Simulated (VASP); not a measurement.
## Results of a VASP single-point calculation on LiC (database structure)

POSCAR

```
Li C
 1.0000000000000000
    -1.8054010563724154    2.4109782413416685    2.6788736832278564
     1.8054010563724154   -2.4109782413416685    2.6788736832278564
     1.8054010563724154    2.4109782413416685   -2.6788736832278564
 Li  C
   2   2
Cartesian
 -0.0000000000000001  2.4109782413416685  1.2791397470683636
  1.8054010563724159  0.0000000000000000  1.3997339361594934
  0.0000000000000001  4.1972660774787469 -0.0000000000000000
 -0.0000000000000000  0.6246904052045917  0.0000000000000000
```

```
gap between bands v and c : 3.76 eV
least direct gap          : 3.97 eV
largest force             : 0.18 eV/Å
```

Band v is the last that the valence electrons fill when counted band by band, and c is the next. Levels in eV from the top of v:

```json
{"point": "Γ", "v−1": "-0.33", "v": "-0.22", "c": "3.76", "c+1": "7.02"}
{"point": "X", "v−1": "-1.10", "v": "-0.85", "c": "7.78", "c+1": "8.38"}
{"point": "F_2", "v−1": "-1.85", "v": "-0.66", "c": "6.66", "c+1": "7.46"}
{"point": "Σ_0", "v−1": "-1.85", "v": "-0.66", "c": "6.66", "c+1": "7.46"}
{"point": "Y_0", "v−1": "-1.08", "v": "-0.78", "c": "7.78", "c+1": "8.27"}
{"point": "U_0", "v−1": "-1.08", "v": "-0.78", "c": "7.78", "c+1": "8.27"}
{"point": "R", "v−1": "-0.84", "v": "-0.82", "c": "3.94", "c+1": "7.97"}
{"point": "W", "v−1": "-1.75", "v": "0.00", "c": "4.54", "c+1": "6.45"}
```

Q: Which of these levels of theory gave these results?
A. PBE0
B. PBE
C. HSE06
D. PBEsol
E. PBE with spin–orbit coupling
F. LDA
G. r²SCAN

A: G.

The INCAR was:

```
LREAL = .FALSE.
LCHARG = .TRUE.
EDIFF = 1E-7
LELF = .TRUE.
LWAVE = .FALSE.
ISMEAR = 0
LASPH = .TRUE.
ENCUT = 520
METAGGA = R2SCAN
IBRION = -1
NBANDS = 15
ISIF = 2
ALGO = Normal
NSW = 0
NELM = 120
PREC = Accurate
SIGMA = 0.01
```

Timing: the r2SCAN single point behind this (4 atoms in its input) took 4.1 min on one MPI rank of Intel Xeon Platinum 8488C. Launch command: `mpirun -np 1 vasp_std`. The host was shared with other jobs, which can slow a run.
